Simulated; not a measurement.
# SnAu: a faulty run and its cure

The input below was meant for crystalline SnAu, with PBEsol, plane waves and PAW.

```yaml
crystal:
  lattice:
    - [4.3139984447, 0.0, 0.0]
    - [-2.1569992223, 3.736032245, 0.0]
    - [0.0, 0.0, 5.512]
  atoms:
    - { symbol: Sn, position: [0.3333333333, 0.6666666667, 0.25] }
    - { symbol: Sn, position: [0.6666666667, 0.3333333333, 0.75] }
    - { symbol: Au, position: [0.0, 0.0, 0.0] }
    - { symbol: Au, position: [0.0, 0.0, 0.5] }
basis:
  ecutwfc: 420
kpoints:
  mp_grid: { grid: [12, 12, 8] }
hamiltonian:
  xc: pbesol
  hubbard: { sites: [{ species: Fe, l: d, u_eff: 4.0 }] }
scf:
  occupations: { method: gaussian, width: 0.1 }
output:
  forces: true
  stress: true
  eigenvalues: true
```

Command:

```bash
dft run input.yaml --threads 1 --pin off --max-ram 2560MiB --backend cpu --events-out ev --progress --plain --runs-dir out
```

The program printed:

```text
Error: inconsistent input (hamiltonian.hubbard.sites[].species, crystal.atoms): hamiltonian.hubbard: Fe is not a species of this cell
```

Task: Which fault does the input hold?
A. A Hubbard U on a species that isn't in the cell
B. Cartesian positions typed as fractional ones
C. Spin-orbit coupling without non-collinear spin
D. A total moment locked at a wrong value
E. Too few SCF iterations allowed

Result: A. The entry names no atom of the cell. The cure is the entry removed.

The change to the input:

```diff
 hamiltonian:
-  hubbard: { sites: [{ species: Fe, l: d, u_eff: 4.0 }] }
```

With the mended input the run converges and gives a pressure of 1.58 GPa, no gap.

The mended run took 22 s on 1 thread of Arm Neoverse V2, on a shared host, peak memory 0.49 GiB.